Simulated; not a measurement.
Crystal: MgTe.

```
CELL_PARAMETERS angstrom
4.52000 0.00000 0.00000
-2.26000 3.91443 0.00000
0.00000 0.00000 7.33000
ATOMIC_POSITIONS crystal
Te 0.66667 0.33333 0.88500
Te 0.33333 0.66667 0.38500
Mg 0.66667 0.33333 0.50000
Mg 0.33333 0.66667 0.00000
```

```yaml
Program: an electronic-structure code
Task: single point
Functional: PBE
Potentials_or_basis: built-in PAW
Cutoff: "420 eV (not typed: the program's choice for these potentials)"
k_mesh: 7 × 7 × 4
Occupations: fermi-dirac, width 0.05 eV
Spin: no spin polarisation
```

On this cell: pressure 2.4 GPa; largest force 0.233 eV/Å; band gap on the k mesh 2.56 eV, direct.

The same run follows on a disturbed copy (atoms moved at random, drawn with an rms of 0.05 Å):

```
CELL_PARAMETERS angstrom
4.52000 0.00000 0.00000
-2.26000 3.91443 0.00000
0.00000 0.00000 7.33000
ATOMIC_POSITIONS crystal
Te 0.67203 0.33586 0.89375
Te 0.33991 0.66717 0.38047
Mg 0.66142 0.32166 0.49801
Mg 0.33635 0.68324 0.00161
```

Problem. What changes?

Solution. The energy moves by +11.8 meV/atom; pressure 2.5 GPa; largest force 0.713 eV/Å; band gap on the k mesh 2.53 eV, direct.

Forces on the atoms (eV/Å):
```
Te  -0.202  0.295 -0.617
Te  -0.121 -0.239  0.047
Mg   0.119  0.254  0.419
Mg   0.204 -0.309  0.150
```

Stress tensor (GPa, compression positive):
```
 2.35  0.13  0.28
 0.13  3.87 -0.06
 0.28 -0.06  1.38
```

Caveats: odd divisions of the mesh miss points on the zone boundary, where band edges often lie, so the gap on the mesh can be too wide; spin-orbit coupling is left out, which moves the levels of the heavy elements.

A k mesh can miss the band edges.

Cost: of two timed runs behind this (PBE single point; inputs of 4 atoms), the shorter needed 6.8 s of wall time and the longer 33 s, on one thread of Intel Xeon at 2.3 GHz. Launch command: `dft run input.yaml --threads 1 --pin off --max-ram 3584MiB --backend cpu --events-out ev --progress --plain --runs-dir out`. The hosts were shared, and the program was a development build.
